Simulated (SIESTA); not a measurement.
**AgAu under changes of volume**

One of the cells (17.408 Å³/atom); the others are scaled copies at fixed shape and fractional positions:

```
Au Ag
1.0
     1.45759    0.84154    4.73064
    -1.45759    0.84154    4.73064
     0.00000   -1.68308    4.73064
Au Ag
1 1
Direct
  0.50000 0.50000 0.50000
  0.00000 0.00000 0.00000
```

The cell comes from a database or a generator and needn't be the stable form of this composition.

```yaml
Program: SIESTA 5.4.2
Functional: LDA
Potentials_or_basis: PseudoDojo 0.4 standard (LDA files)
Basis: DZP (energy shift 0.003 Ry; two zetas on semicore shells)
Grid_cutoff: 800 Ry
Energy_shift: 0.003 Ry
k_mesh: 11 × 11 × 11
Occupations: fermi-dirac, width 0.05 eV
Spin: no spin polarisation
```

| volume (Å³/atom) | energy over the lowest point (meV/atom) | pressure (GPa) |
| --- | --- | --- |
| 16.364 | 0.00 | 0.1 |
| 16.712 | 3.38 | -3.2 |
| 17.060 | 13.55 | -6.1 |
| 17.408 | 29.58 | -8.5 |
| 17.756 | 50.46 | -10.7 |
| 18.104 | 75.88 | -12.7 |
| 18.453 | ? | ? |

Question: What does the run at 18.453 Å³/atom give?

Answer: Energy over the lowest point 105.29 meV/atom; pressure -14.3 GPa.

Worked out: A Birch-Murnaghan fit of order 3 (a polynomial in V^(-2/3)) to the other rows has its minimum at 16.38 Å³/atom with B0 = V·E''(V) = 167 GPa and B' = 5.7 at fixed shape and positions, which overstates the stiffness. It gives 105.02 meV/atom at 18.453 Å³/atom, against the run's 105.29, and -dE/dV = -14.2 GPa, against -14.3.

Energies are extrapolated to zero smearing.

Caveats: short orbitals over semicore shells can move pressures by several GPa; the basis of atomic orbitals isn't converged, which shifts pressures, moduli and gaps.

Run times: 7 timed runs behind this (LDA single point; inputs of 2 atoms) took 2.9 to 4.3 min of wall time each (median 3.8 min), on one thread of Intel Xeon Platinum 8259CL (Skylake/Cascade Lake). Launch command of the longest: `siesta < AgAu.fdf > AgAu.out 2>&1`. The hosts were shared with other jobs.
